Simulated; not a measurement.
AlV: enthalpy under pressure, worked through

Method: DFT PBE, scalar-relativistic, plane waves, PAW. Run with 420 eV cutoff, 16×16×10 k-mesh, Gaussian smearing of 0.10 eV, no spin polarisation.

Reference structure (relaxed):

```xyz
2
Lattice="1.7729 -1.9764 0.0000 1.7729 1.9764 0.0000 0.0000 0.0000 4.0652" Properties=species:S:1:pos:R:3 pbc="T T T"
Al    0.0000    0.0000    0.0000
V     1.7729    0.0000    2.0326
```

Cell and atoms were relaxed at each target pressure within the start's symmetry (Cmmm), at zero temperature; other phases can be more stable under pressure. H = E + PV with P the target; E is the free energy at the smearing used, whose derivative the pressure is, per atom and counted from zero pressure. The mesh named is that at zero pressure; some other pressures ran on another.

| P (GPa) | V (Å³/atom) | E − E0 (meV) | H − H0 (meV) |
| --- | --- | --- | --- |
| 0 | 14.244 | 0.0 | 0.0 |
| 2 | 14.053 | 1.2 | 176.6 |
| 5 | 13.789 | 6.9 | 437.2 |
| 10 | 13.398 | 25.0 | 861.2 |
| 20 | 12.744 | 85.3 | 1676.1 |
| 40 | 11.775 | 263.7 | 3203.5 |

Problem. Thermodynamics gives dH/dP = V along a relaxed path. Integrate V over P by the trapezoid rule and compare with the computed enthalpies.

Solution. With 1 eV/Å³ = 160.22 GPa, each step adds the mean volume times ΔP / 160.22:
| P (GPa) | ∫V dP (meV) | H − H0 (meV) | difference (meV) |
| --- | --- | --- | --- |
| 2 | 176.6 | 176.6 | 0.0 |
| 5 | 437.3 | 437.2 | 0.1 |
| 10 | 861.5 | 861.2 | 0.3 |
| 20 | 1677.4 | 1676.1 | 1.2 |
| 40 | 3207.7 | 3203.5 | 4.2 |

V(P) curves upward, so the trapezoid rule runs high; integrating a smooth curve through the same points puts that excess at about 4.7 meV at 40 GPa, against the 4.2 meV found.

Problem. At 40 GPa, how much of the enthalpy change is stored energy and how much is the PV term?

Solution. E rises by 264 meV/atom and PV is 40 × 11.775 / 160.22 = 2940 meV/atom, so PV makes 92 % of ΔH. So between rival structures at high pressure a small difference in volume can outweigh the difference in energy: 1 % of this volume is worth 29.4 meV/atom at this pressure.

Problem. What bulk modulus do the lowest pressures give?

Solution. From the pressures that the runs reached, -2.00 GPa (14.451 Å³) and 2.00 GPa (14.053 Å³), B = −ΔP/Δln V = 4.00 / 0.0279 = 143 GPa, a mean over that range.

Cost: 7 of the runs behind this (inputs of 2 atoms) took 15 to 21 s of wall time each (median 16 s), on 1 to 2 threads of Intel Xeon Platinum 8375C (Ice Lake), where recorded. Among them: PBE cell relaxation, 18 s on 2 threads. Launch command of the longest: `dft run input.yaml --threads 1 --pin off --max-ram 1331MiB --backend cpu --events-out ev --progress --plain --runs-dir out`. Some hosts were shared with other jobs. The program was a development build.
